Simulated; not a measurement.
# MnSe under changes of volume

One of the cells (20.443 Å³/atom); the others are scaled copies at fixed shape and fractional positions:

```
Se Mn
1.0
     0.00000    2.73429    2.73429
     2.73429    0.00000    2.73429
     2.73429    2.73429    0.00000
Se Mn
1 1
Direct
  0.50000 0.50000 0.50000
  0.00000 0.00000 0.00000
```

The cell is a database's computed one.

```yaml
Program: an electronic-structure code
Functional: LDA
Potentials_or_basis: built-in PAW
Cutoff: "420 eV (not typed: the program's choice for these potentials)"
k_mesh: 8 × 8 × 8
Occupations: fermi-dirac, width 0.05 eV
Spin: collinear spin, ferromagnetic start
Starting_moments: "[0.0, 4.0] μB"
```

```tsv
volume (Å³/atom)	energy over the lowest point (meV/atom)	pressure (GPa)	moment (μB per cell)
19.216	0.00	-6.5	4.55
19.625	?	?	?
20.034	37.37	-8.3	4.63
20.443	59.45	-9.2	4.66
20.851	83.79	-10.0	4.67
21.260	110.33	-10.7	4.69
21.669	138.47	-11.2	4.72
```

Question: What does the run at 19.625 Å³/atom give?

Answer: Energy over the lowest point 17.44 meV/atom; pressure -7.4 GPa; moment 4.59 μB per cell.

Worked out: A Birch-Murnaghan fit of order 3 (a polynomial in V^(-2/3)) to the other rows has no minimum within the range. It gives 17.42 meV/atom at 19.625 Å³/atom, against the run's 17.44, and -dE/dV = -7.3 GPa, against -7.4. A parabola through the other rows of the moment, of slope 0.0875 μB per Å³/atom there, gives 4.59 μB, against the run's 4.59.

Energies are extrapolated to zero smearing.

Caveats: a cell with one magnetic atom can't hold antiferromagnetic order, which such compounds often take; the PAW data sets come from PBE, with cores solved anew for the run's functional, which leaves a small shift of forces and pressure.

Cost: 7 timed runs behind this (LDA single point; inputs of 2 atoms) took 2 to 3 s of wall time each (median 2.3 s), on 2 threads of Arm Neoverse V2. Launch command: `dft run input.yaml --threads 2 --pin off --max-ram 5632MiB --backend cpu --events-out ev --progress --plain --runs-dir out`. The hosts were shared, and the program was a development build.
